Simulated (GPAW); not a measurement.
# TiBr2 (P-3m1) in GPAW: convergence with plane-wave cutoff (eV)

Aim: find how far plane-wave cutoff (eV) must go before the results for TiBr2 settle, at PBE. This setting moves, with any that are tied to it; all else stays.

Everything below comes from runs of GPAW 26.7.0. Logs are shortened: lines on timing, memory, paths and dates and some standing lists are left out, and cuts for length are marked. The log counts tension as positive stress, the text compression.

### 1 The crystal as given

It takes space group P-3m1 (No. 164, trigonal). The conventional cell has a = 3.629 Å, b = 3.629 Å, c = 6.492 Å, α = 90.00°, β = 90.00°, γ = 120.00°. Br (site symmetry 3m) has 3 Ti at 2.65 Å as nearest neighbours. Ti (site symmetry -3m) is surrounded by 6 Br at 2.65 Å.

### 2 With plane-wave cutoff (eV) 200

run.py reads:

```python
from ase.dft.bandgap import bandgap
from ase.io import read, write
from ase.units import GPa
from gpaw import GPAW, PW

atoms = read('TiBr2.xyz')

calc = GPAW(mode=PW(200),
            xc='PBE',
            kpts={'size': (6, 6, 3), 'gamma': True},
            occupations={'name': 'fermi-dirac', 'width': 0.05},
            nbands=25,
            convergence={'density': 1e-05, 'energy': 1e-05},
            maxiter=100,
            txt='gpaw.txt')
atoms.calc = calc
energy = atoms.get_potential_energy()
forces = atoms.get_forces()
stress = atoms.get_stress()
calc.write('gs.gpw')
write('result.traj', atoms)
print(f'Energy: {energy:.6f} eV')
print('Forces (eV/A):')
print(forces.round(4))
print('Stress (GPa):', (stress / GPa).round(3))
print('Fermi level:', round(calc.get_fermi_level(), 4), 'eV')
print(f'Gap: {bandgap(calc)[0]:.4f} eV, direct: {bandgap(calc, direct=True)[0]:.4f} eV')
```

TiBr2.xyz reads:

```xyz
3
Lattice="3.6290000000 0.0000000000 0.0000000000 -1.8145000000 3.1428061903 0.0000000000 0.0000000000 0.0000000000 6.4920000000" Properties=species:S:1:pos:R:3 pbc="T T T"
Br     1.8145000002      1.0476020633      4.8690000000
Br    -0.0000000002      2.0952041270      1.6230000000
Ti     0.0000000000      0.0000000000      0.0000000000
```

Potentials or basis: GPAW PAW data sets (gpaw-data 1.2.1), pw.

The run is started by

```console
> OMP_NUM_THREADS=1 python run.py
```

Run time: 5.6 s. Hardware: 1 thread of Arm Neoverse V1, shared host; peak memory 0.13 GiB.

What came out:

```yaml
Free_energy: -12.0389 eV
Pressure: -8.5 GPa
Largest_force: 0.074 eV/Å
Band_gap_on_the_k_mesh: none (metal or under the smearing width)
```

### 3 With plane-wave cutoff (eV) 250

Edit run.py of step 2 so:

```diff
@@ -7,3 +7,3 @@
 
-calc = GPAW(mode=PW(200),
+calc = GPAW(mode=PW(250),
             xc='PBE',
```

TiBr2.xyz is that of step 2.

Potentials or basis: GPAW PAW data sets (gpaw-data 1.2.1), pw.

The run is started by

```console
> OMP_NUM_THREADS=1 python run.py
```

Run time: 6.8 s. Hardware: 1 thread of Arm Neoverse V1, shared host; peak memory 0.13 GiB.

What came out:

| Quantity | Value |
| --- | --- |
| Free energy | -12.5284 eV |
| Pressure | -1.7 GPa |
| Largest force | 0.063 eV/Å |
| Band gap on the k mesh | none (metal or under the smearing width) |

### 4 With plane-wave cutoff (eV) 300

Edit run.py of step 3 so:

```diff
@@ -7,3 +7,3 @@
 
-calc = GPAW(mode=PW(250),
+calc = GPAW(mode=PW(300),
             xc='PBE',
```

TiBr2.xyz is that of step 3.

The run is started by

```console
> OMP_NUM_THREADS=1 python run.py
```

It took 8.1 s on 1 thread of Arm Neoverse V1, shared host; peak memory 0.14 GiB.

Results:

| Property | Result |
| --- | --- |
| Free energy | -12.6724 eV |
| Pressure | -2.2 GPa |
| Largest force | 0.073 eV/Å |
| Band gap on the k mesh | none (metal or under the smearing width) |

### 5 With plane-wave cutoff (eV) 350

Edit run.py of step 4 so:

```diff
@@ -7,3 +7,3 @@
 
-calc = GPAW(mode=PW(300),
+calc = GPAW(mode=PW(350),
             xc='PBE',
```

TiBr2.xyz is that of step 4.

The run is started by

```console
> OMP_NUM_THREADS=1 python run.py
```

Run time: 9 s. Hardware: 1 thread of Arm Neoverse V1, shared host; peak memory 0.14 GiB.

What came out:

| Item | Value |
| --- | --- |
| Free energy | -12.8223 eV |
| Pressure | -2.0 GPa |
| Largest force | 0.069 eV/Å |
| Band gap on the k mesh | none (metal or under the smearing width) |

### 6 With plane-wave cutoff (eV) 400

Edit run.py of step 5 so:

```diff
@@ -7,3 +7,3 @@
 
-calc = GPAW(mode=PW(350),
+calc = GPAW(mode=PW(400),
             xc='PBE',
```

TiBr2.xyz is that of step 5.

Potentials or basis: GPAW PAW data sets (gpaw-data 1.2.1), pw.

The run is started by

```console
> OMP_NUM_THREADS=1 python run.py
```

It took 13 s on 1 thread of Arm Neoverse V1, shared host; peak memory 0.15 GiB.

What came out:

- Free energy: -12.9034 eV
- Pressure: -1.3 GPa
- Largest force: 0.070 eV/Å
- Band gap on the k mesh: none (metal or under the smearing width)

### 7 With plane-wave cutoff (eV) 500

Edit run.py of step 6 so:

```diff
@@ -7,3 +7,3 @@
 
-calc = GPAW(mode=PW(400),
+calc = GPAW(mode=PW(500),
             xc='PBE',
```

TiBr2.xyz is that of step 6.

The run is started by

```console
> OMP_NUM_THREADS=1 python run.py
```

Wall time 14 s (1 thread of Arm Neoverse V1, shared host); peak memory 0.16 GiB.

It converged, with:

```yaml
Free_energy: -12.9461 eV
Pressure: -0.9 GPa
Largest_force: 0.073 eV/Å
Band_gap_on_the_k_mesh: none (metal or under the smearing width)
```

### 8 With plane-wave cutoff (eV) 600

Edit run.py of step 7 so:

```diff
@@ -7,3 +7,3 @@
 
-calc = GPAW(mode=PW(500),
+calc = GPAW(mode=PW(600),
             xc='PBE',
```

TiBr2.xyz is that of step 7.

The run is started by

```console
> OMP_NUM_THREADS=1 python run.py
```

Wall time 21 s (1 thread of Arm Neoverse V1, shared host); peak memory 0.17 GiB.

Results (log left out):

* Free energy: -12.9693 eV
* Pressure: -1.0 GPa
* Largest force: 0.074 eV/Å
* Band gap on the k mesh: none (metal or under the smearing width)

### 9 With plane-wave cutoff (eV) 800

Edit run.py of step 8 so:

```diff
@@ -7,3 +7,3 @@
 
-calc = GPAW(mode=PW(600),
+calc = GPAW(mode=PW(800),
             xc='PBE',
```

TiBr2.xyz is that of step 8.

Potentials or basis: GPAW PAW data sets (gpaw-data 1.2.1), pw.

The run is started by

```console
> OMP_NUM_THREADS=1 python run.py
```

It took 28 s on 1 thread of Arm Neoverse V1, shared host; peak memory 0.2 GiB.

The run converged. Its results:

```
Free energy            : -13.0067 eV
Pressure               : -0.9 GPa
Largest force          : 0.075 eV/Å
Band gap on the k mesh : none (metal or under the smearing width)
```

### 10 With plane-wave cutoff (eV) 1000

Edit run.py of step 9 so:

```diff
@@ -7,3 +7,3 @@
 
-calc = GPAW(mode=PW(800),
+calc = GPAW(mode=PW(1000),
             xc='PBE',
```

TiBr2.xyz is that of step 9.

Potentials or basis: GPAW PAW data sets (gpaw-data 1.2.1), pw.

The run is started by

```console
> OMP_NUM_THREADS=1 python run.py
```

gpaw.txt:

```text
__  _  _
 | _ |_)|_||  |
 |__||  | ||/\| - 26.7.0

Input parameters:
  mode=PW(ecut=1000.0),
  convergence={'density': 1e-05, 'energy': 1e-05},
  kpts=MonkhorstPack(size=(6, 6, 3), gamma=True),
  maxiter=100,
  nbands=25,
  occupations=Occupations(name='fermi-dirac', width=0.05),
  xc=XC(name='PBE')

Diagonalizing LCAO Hamiltonian
Converting LCAO to pw mode

            Br

         Br

       Ti

Atoms  # Å, Bohr magnetons
|   | symbol |         x |        y |        z |    initial magnetic moments |
|---|--------|-----------|----------|----------|-----------------------------|
| 0 |     Br |  1.814500 | 1.047602 | 4.869000 | ( 0.0000,  0.0000,  0.0000) |
| 1 |     Br | -0.000000 | 2.095204 | 1.623000 | ( 0.0000,  0.0000,  0.0000) |
| 2 |     Ti |  0.000000 | 0.000000 | 0.000000 | ( 0.0000,  0.0000,  0.0000) |

Unit cell  # Å
| periodic |         x |        y |        z |  lengths |     angles |
|----------|-----------|----------|----------|----------|------------|
|      yes |  3.629000 | 0.000000 | 0.000000 | 3.629000 |  90.000000 |
|      yes | -1.814500 | 3.142806 | 0.000000 | 3.629000 |  90.000000 |
|      yes |  0.000000 | 0.000000 | 6.492000 | 6.492000 | 120.000000 |

Number of symmetries: 12
Symmetry operations  # r_c * U_cc + t_c -> r_c
|    | kind |            matrix            |
|----|------|------------------------------|
|  0 |  σ   |  1, 1, 0,  0,-1, 0,  0, 0, 1 |
|  1 |  S6  |  1, 1, 0, -1, 0, 0,  0, 0,-1 |
|  2 |  E   |  1, 0, 0,  0, 1, 0,  0, 0, 1 |
|  3 |  C2  |  1, 0, 0, -1,-1, 0,  0, 0,-1 |
|  4 |  C2  |  0, 1, 0,  1, 0, 0,  0, 0,-1 |
|  5 |  C3  |  0, 1, 0, -1,-1, 0,  0, 0, 1 |
|  6 |  S6  |  0,-1, 0,  1, 1, 0,  0, 0,-1 |
|  7 |  σ   |  0,-1, 0, -1, 0, 0,  0, 0, 1 |
|  8 |  σ   | -1, 0, 0,  1, 1, 0,  0, 0, 1 |
|  9 |  i   | -1, 0, 0,  0,-1, 0,  0, 0,-1 |
| 10 |  C3  | -1,-1, 0,  1, 0, 0,  0, 0, 1 |
| 11 |  C2  | -1,-1, 0,  0, 1, 0,  0, 0,-1 |

BZ-sampling:
  Number of BZ points: 108
  Number of IBZ points: 17

  Monkhorst-Pack size: [6, 6, 3]
  Monkhorst-Pack shift: [0.08333333333333333, 0.08333333333333333, 0.0]

K-points  # in reciprocal-cell coordinates
|     |                                coordinates |     weight |
|-----|--------------------------------------------|------------|
|   0 | (  0.00000000,   0.00000000,   0.00000000) | 0.00925926 |
|   1 | (  0.00000000,   0.00000000,   0.33333333) | 0.01851852 |
|   2 | (  0.16666667,   0.00000000,  -0.33333333) | 0.05555556 |
|   3 | (  0.16666667,   0.00000000,   0.00000000) | 0.05555556 |
|   4 | (  0.16666667,   0.00000000,   0.33333333) | 0.05555556 |
|   5 | (  0.33333333,  -0.16666667,   0.00000000) | 0.05555556 |
|   6 | (  0.33333333,  -0.16666667,   0.33333333) | 0.11111111 |
|   7 | (  0.33333333,   0.00000000,  -0.33333333) | 0.05555556 |
|   8 | (  0.33333333,   0.00000000,   0.00000000) | 0.05555556 |
|   9 | (  0.33333333,   0.00000000,   0.33333333) | 0.05555556 |
| ... |                                            |            |
|  16 | (  0.50000000,   0.50000000,   0.33333333) | 0.05555556 |

Plane wave coefficients: 5356
Cutoff: 1000.0 eV

Spin-components: 1 (collinear spins)
Bands:           25
Projectors:      16
Spin-degeneracy: 2
Datatype:        complex128

Parallelization:
  kpt:    1
  domain: 1
  band:   1

Density:
  Valence electrons: 26.0
  Components: 1
  Grid points: [27 27 48]
  Charge: 0.0  # |e|

Potential:
  Grid points: [27 27 48]

species:
  Br:
    name:    Bromine
    Z:       35.0
    valence: 7
    core:    28
    charge:  0.0  # [|e|]
    compensation charges:
      type: gauss
      rc: 0.35  # [Å]
      lmax: 2
    cutoffs:
      filter: 1.98  # [Å]
      core: 2.38  # [Å]
    projectors
    | kind |    occ | energy [eV] | rcut [Å] |
    |------|--------|-------------|----------|
    |   4s |  2.000 |     -20.121 |    1.111 |
    |   4p |  5.000 |      -7.861 |    1.111 |
    |    s |        |       7.091 |    1.111 |
    |    p |        |      19.351 |    1.111 |
    |    d |        |       0.000 |    1.111 |

    Using partial waves for Br as LCAO basis

  Ti:
    name:    Titanium
    Z:       22.0
    valence: 12
    core:    10
    charge:  0.0  # [|e|]
    compensation charges:
      type: gauss
      rc: 0.38  # [Å]
      lmax: 2
    cutoffs:
      filter: 2.23  # [Å]
      core: 1.02  # [Å]
    projectors
    | kind |    occ | energy [eV] | rcut [Å] |
    |------|--------|-------------|----------|
    |   3s |  2.000 |     -62.623 |    1.270 |
    |   4s |  2.000 |      -4.466 |    1.270 |
    |   3p |  6.000 |     -38.862 |    1.058 |
    |   4p |  0.000 |      -1.466 |    1.058 |
    |   3d |  2.000 |      -4.258 |    1.058 |
    |    d |        |      22.953 |    1.058 |

    Using partial waves for Ti as LCAO basis

Reference energy: -165028.509740  # eV

eigensolver:
  PPCG
  Converge bands: occupied
  niter=2

density mixing:
  MSR1-Mixer
  Pratt-step length: 0.05
  Maximum mixing coefficient: 0.75
  Old densities: 10
  SVD Regularization: 0.005
  Good broyden scale: 1.0
  Trust region scale: 1.0
  Backstep threshold: 4.0
  History deletion threshold: 6.0
  Fourier metric: weight=20.0, sigma=0.015

occupation numbers:
  Fermi-Dirac:
    width: 0.0500  # eV

poisson solver:
  ecut: 8000.0  # eV

xc functional:
[... 9 lines left out ...]
|iter     | |      energy | eigst |  dens |
|---------|-|-------------|-------|-------|
|iter:   1| |  -13.103826 | +0.06 |       |
|iter:   2| |  -13.068926 | -2.02 | -1.39 |
|iter:   3| |  -12.995798 | -2.49 | -1.44 |
|iter:   4| |  -12.997979 | -3.43 | -1.75 |
|iter:   5| |  -13.000732 | -3.80 | -2.09 |
|iter:   6| |  -13.000893 | -4.99 | -2.83 |
|iter:   7| |  -13.000896c| -6.27 | -3.37 |
|iter:   8| |  -13.000896c| -6.75 | -3.80 |
|iter:   9| |  -13.000896c| -7.60c| -4.57 |
|iter:  10| |  -13.000896c| -8.06c| -5.05c|

Converged in 10 steps
Energy contributions relative to reference atoms: (reference = -165028.509740)

Energy contributions:
  Kinetic:          16.301594
  Coulomb:         -15.545726
  Zero:             -0.095613
  External:          0.000000
  Xc:              -13.648511
  Entropy:          -0.025281
  Spinorbit:         0.000000
  ----------------------------
  Free energy:     -13.013537
  Extrapolated:    -13.000896

dipole moment: (-5.732825, -9.929544, -20.511160)  # |e|*Ang

Fermi level: 5.903
Eigenvalues  # (at kpt = [0.000, 0.000, 0.000])
| band index |      eig [eV] | occ [0-2] |
|------------|---------------|-----------|
|          0 |       -51.866 |     2.000 |
|        ... |               |           |
|          7 |         1.593 |     2.000 |
|          8 |         1.593 |     2.000 |
|          9 |         2.193 |     2.000 |
|         10 |         2.746 |     2.000 |
|         11 |         2.746 |     2.000 |
|         12 |         5.737 |     1.930 |
[... 8 lines left out ...]
|         21 |        14.472 |     0.000 |
|         22 |        15.036 |     0.000 |
|        ... |               |           |
|         24 |        16.164 |     0.000 |

No gap
No difference between direct/indirect transitions

Forces  # eV/Ang
|        x |       y |        z |
|----------|---------|----------|
|  0.00000 | 0.00000 |  0.07458 |  # Br   0
| -0.00000 | 0.00000 | -0.07458 |  # Br   1
|  0.00000 | 0.00000 |  0.00000 |  # Ti   2

Stress tensor  # eV/Ang^3
|         x |         y |         z |
|-----------|-----------|-----------|
|  0.010858 | -0.000000 |  0.000000 |
| -0.000000 |  0.010858 | -0.000000 |
|  0.000000 | -0.000000 | -0.006988 |

# Writing to gs.gpw (mode='')
```

Wall time 38 s (1 thread of Arm Neoverse V1, shared host); peak memory 0.24 GiB.

Results:

```yaml
Free_energy: -13.0135 eV
Pressure: -0.8 GPa
Largest_force: 0.075 eV/Å
Band_gap_on_the_k_mesh: none (metal or under the smearing width)
```

### 11 Summary

```tsv
plane-wave cutoff (eV)	energy less the tightest run, at zero smearing (meV/atom)	pressure (GPa)	largest force (eV/Å)	SCF cycles	CPU time (s)	peak memory (GiB)
200	324.83	-8.49	0.074	10	5.6	0.13
250	161.68	-1.70	0.063	10	6.8	0.13
300	113.68	-2.16	0.073	10	8.1	0.14
350	63.73	-1.98	0.069	10	9	0.14
400	36.72	-1.33	0.070	10	13	0.15
500	22.48	-0.90	0.073	10	14	0.16
600	14.74	-1.01	0.074	10	21	0.17
800	2.29	-0.87	0.075	10	28	0.2
1000	0.00	-0.79	0.075	10	38	0.24
```

Against the tightest run, the pressure stays within 0.1 GPa from 800 on; the largest force stays within 0.005 eV/Å from 400 on. Not settled before the last step: the energy (to 1 meV/atom). The tightest run that finished is the yardstick and may itself not be fully converged.

Caveats: the cell's inner coordinates are idealised or old, which leaves forces on the atoms; this functional lacks dispersion, which binds the layers, so the pressure and a relaxed spacing across them are unreliable; semilocal functionals often make such compounds metallic where correlation or magnetic order opens a gap, which also shifts bond lengths.
